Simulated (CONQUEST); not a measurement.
CdO (Monteponite) under changes of volume

One of the cells (12.970 Å³/atom); the others are scaled copies at fixed shape and fractional positions:

```xyz
4
Lattice="3.3227 0.0000 0.0000 0.0000 3.3227 0.0000 0.0000 0.0000 4.6990" Properties=species:S:1:pos:R:3 pbc="T T T"
Cd    0.0000    0.0000    0.0000
Cd    1.6613    1.6613    2.3495
O     0.0000    0.0000    2.3495
O     1.6613    1.6613    0.0000
```

| Quantity | Value |
| --- | --- |
| Program | CONQUEST 1.3 |
| Functional | PBE |
| Potentials or basis | PseudoDojo NC PBE, SZP, grid of 36 × 36 × 60 points |
| k mesh | 8 × 8 × 6 |
| Occupations | fermi-dirac, width 0.05 eV |
| Spin | no spin polarisation |

```tsv
volume (Å³/atom)	energy over the lowest point (meV/atom)	pressure (GPa)
12.191	137.92	27.1
12.451	98.56	22.0
12.710	?	?
12.970	41.44	13.7
13.229	21.97	10.4
13.488	8.34	6.7
13.748	0.00	3.6
```

Problem. What does the run at 12.710 Å³/atom give?

Solution. Energy over the lowest point 66.65 meV/atom; pressure 17.5 GPa.

Worked out: A Birch-Murnaghan fit of order 3 (a polynomial in V^(-2/3)) to the other rows has its minimum at 14.08 Å³/atom, just outside them, with B0 = V·E''(V) = 146 GPa and B' = 3.2. It gives 66.73 meV/atom at 12.710 Å³/atom, against the run's 66.65, and -dE/dV = 17.7 GPa, against 17.5.

Energies are extrapolated to zero smearing.

Caveats: the atomic basis is small; the basis of atomic orbitals isn't converged, which shifts pressures, moduli and gaps; the run breaks the cell's symmetry a little (some runs).

Cost: 7 timed runs behind this (PBE equation of state) took 27 to 31 s of wall time each (median 27 s), on one thread of Intel Xeon 6975P-C (Granite Rapids). Launch command: `Conquest`. The hosts were shared, so the times are rough.
